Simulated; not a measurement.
# Computed properties of AgI

```
Ag I
1.0
     0.00000    3.08450    3.08450
     3.08450    0.00000    3.08450
     3.08450    3.08450    0.00000
Ag I
1 1
Direct
  0.00000 0.00000 0.00000
  0.50000 0.50000 0.50000
```

Atoms are numbered in the order listed.

Conventional cell: a = 6.169 Å, b = 6.169 Å, c = 6.169 Å, α = 90.00°, β = 90.00°, γ = 90.00°. Around Ag (atom 1) lie 6 I at 3.08 Å. Around I (atom 2) lie 6 Ag at 3.08 Å.

Structure from Materials Project entry mp-22919 (possibly hypothetical), not relaxed further.

Spin–orbit coupling is left out, though it moves levels of the heavy atoms by tenths of an eV or more.

Methods: DFT, LDA, all-electron LAPW, scalar-relativistic; DFT, LDA, PAW with the program's default frozen-core files, scalar-relativistic.

For LAPW: a Γ-centred 9×9×9 k mesh, Fermi–Dirac smearing of 0.03 eV, basis error target 0.25 meV/atom, no spin polarisation. PAW takes a cutoff of 420 eV at this cell (files made with PBE, cores remade for this functional). The runs share mesh, smearing and spin set-up. Values come from LAPW unless marked.

| Item | Value |
| --- | --- |
| Löwdin charges (with 0.11 e of the cell spilling out of the atomic basis, so their sizes and signs hang on that basis) | Ag1 0.43, I2 -0.33 e |
| Band gap | 0.52 eV, indirect from L (0.5, 0.5, 0.5) to X (0.5, 0, 0.5) |
| Volume per atom | 29.35 Å³ |

(1) Pressure at this cell: what does the calculation give?

(2) Smallest direct gap on the path: what does the calculation give?

(3) Give the computed value. Bader charges (from the PAW run).

Answers

(1) -5.22 GPa.

(2) 1.99 eV.

(3) Ag1 +0.29, I2 -0.29 e.

Timing: of two timed runs behind this (inputs of 2 atoms), the shorter took 10 s of wall time and the longer 17 s, on one thread (processor not recorded). The program was a development build.
